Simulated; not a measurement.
GaN with vanadium replacing Ga: field gradients at two levels of theory

Cell: a supercell of GaN (wurtzite type, P6_3mc) built from a structure deposited in the COD, with the ions relaxed around the defect (PBE).

```
V Ga N
1.0
     6.36000    0.00000    0.00000
    -4.77000    8.26188    0.00000
     0.00000    0.00000   10.33200
V Ga N
1 23 24
Direct
  0.16688 0.22263 0.99575
  0.16668 0.22226 0.49980
  0.16612 0.55605 0.00009
  0.16654 0.55553 0.49941
  0.16682 0.88824 0.00012
  0.16658 0.88881 0.49941
  0.66669 0.22225 0.00023
  0.66676 0.22232 0.49912
  0.66841 0.55662 0.99999
  0.66682 0.55560 0.49945
  0.66506 0.88764 0.00001
  0.66660 0.88875 0.49946
  0.33305 0.11128 0.24943
  0.33407 0.11056 0.74881
  0.33329 0.44431 0.24939
  0.33427 0.44564 0.74896
  0.33336 0.77781 0.24995
  0.33304 0.77757 0.74942
  0.83381 0.11119 0.24939
  0.83170 0.11047 0.74885
  0.83335 0.44451 0.24977
  0.83329 0.44440 0.74963
  0.83342 0.77788 0.24983
  0.83354 0.77786 0.74961
  0.16675 0.22233 0.18673
  0.16669 0.22230 0.68913
  0.16664 0.55574 0.18839
  0.16624 0.55556 0.68794
  0.16675 0.88879 0.18841
  0.16649 0.88860 0.68792
  0.66670 0.22225 0.18845
  0.66694 0.22255 0.68767
  0.66705 0.55582 0.18832
  0.66726 0.55575 0.68801
  0.66637 0.88868 0.18833
  0.66628 0.88841 0.68801
  0.33316 0.11111 0.43826
  0.33394 0.11003 0.93761
  0.33333 0.44439 0.43825
  0.33523 0.44682 0.93789
  0.33332 0.77776 0.43828
  0.33261 0.77733 0.93794
  0.83347 0.11106 0.43825
  0.83078 0.10971 0.93766
  0.83335 0.44450 0.43811
  0.83311 0.44426 0.93823
  0.83333 0.77778 0.43819
  0.83409 0.77830 0.93815
```

Atom numbers follow the list; atoms alike are taken as one site, whose name carries the number of the first.

First run. Computed with an electronic-structure code: DFT, PBE, plane waves and PAW, scalar-relativistic, collinear spin, 420 eV cutoff, Γ-centred 4×3×2 k-points, Fermi–Dirac smearing 0.01 eV. Start moments as typed (μB): 2 on each V, none on the rest.

| site | atom | V_zz (10²¹ V/m²) | η | m (μB) |
| --- | --- | --- | --- | --- |
| V | 1 | 0.69 | 0.34 | 1.33 |
| Ga5 | 5 | -0.48 | 0.82 | 0.00 |
| Ga7 | 7 | 0.80 | 0.56 | 0.01 |
| Ga11 | 11 | -0.52 | 0.88 | 0.00 |
| Ga13 | 13 | 0.52 | 0.49 | 0.00 |
| Ga14 | 14 | 1.08 | 0.27 | 0.00 |
| Ga15 | 15 | 0.54 | 0.63 | 0.00 |
| Ga16 | 16 | 1.15 | 0.32 | 0.00 |
| Ga19 | 19 | 0.53 | 0.49 | 0.00 |
| Ga20 | 20 | 1.06 | 0.28 | 0.00 |
| N25 | 25 | -1.98 | 0.06 | -0.01 |
| N38 | 38 | -2.29 | 0.14 | -0.01 |
| N40 | 40 | -2.26 | 0.05 | -0.01 |
| N44 | 44 | -2.29 | 0.15 | -0.01 |

Second run. The same atoms and settings, except that a Hubbard term is added (U = 3.1 eV on V d).

Q: Given the first result, estimate the second.

A: 

```csv
site,atom,V_zz,η,change of V_zz,m (μB)
V,1,-0.18,0.68,-0.87,1.47
Ga5,5,-0.39,0.56,+0.09,0.00
Ga7,7,-0.49,0.29,–,0.00
Ga11,11,-0.42,0.38,+0.10,0.00
Ga13,13,0.51,0.05,-0.01,0.00
Ga14,14,0.74,0.41,-0.34,0.00
Ga15,15,0.50,0.04,-0.04,0.00
Ga16,16,0.76,0.49,-0.39,0.00
Ga19,19,0.52,0.07,-0.01,0.00
Ga20,20,0.72,0.43,-0.34,0.00
N25,25,-2.26,0.02,-0.28,-0.01
N38,38,-2.60,0.07,-0.31,-0.02
N40,40,-2.58,0.07,-0.32,-0.02
N44,44,-2.60,0.08,-0.31,-0.02
```

The largest change of V_zz along a kept axis is on V, from 0.69 to -0.18. In per cent, |V_zz| changes by +14 on N (all sites that start above 2). Where |V_zz| stays above 0.1 and the axes keep their order, η moves most on Ga15, from 0.63 to 0.04. On V V_xx and V_yy change places (or their axes turn by over 50°), so the two values of η hide a larger change. V_zz changes sign on V (axis turned by 21°). On Ga7, N48, N42, N28, N34, N30, N36 (not all in the table) the largest principal value lies along another axis in the second run, so the two V_zz can't be compared directly. The table leaves out 34 of the 48 sites, with |V_zz| up to 0.87; their tensors move by 0.28 at most along any direction. The statements above cover all sites. The absolute magnetisation of the cell goes from 2.1 to 2.2 μB. The first run finds no gap above 0.1 eV, the second does.

The defect repeats with the cell of 48 atoms, so it feels its images: sites between two images don't show the values beside a lone defect, and zeros or small values of η there can come from the images' arrangement. Ga and N carry a gradient in the pure host already, so the values there aren't the defect's effect alone. The shape of the repeated cell lowers the symmetry of the defect's site from 3m to 1, so η and the spread among like neighbours partly reflect the cell.
For the first run: The defect cell has no gap above 0.1 eV on its mesh, so the values can hang on the smearing and the k-mesh. The cell keeps the host's lattice, and with the defect in it the PBE pressure is 8 GPa.
For the second run: The cell keeps the host's lattice, and with the defect in it the PBE+U pressure is 8 GPa.

Of two timed runs behind this (inputs of 48 atoms), the shorter took 9 min of wall time and the longer 17 min, on 4 threads of Arm Neoverse V1. Launch command: `dft run input.yaml --threads 4 --pin off --max-ram 10240MiB --backend cpu --events-out ev --progress --plain --runs-dir out`. The machines were shared, and the program was a development build.
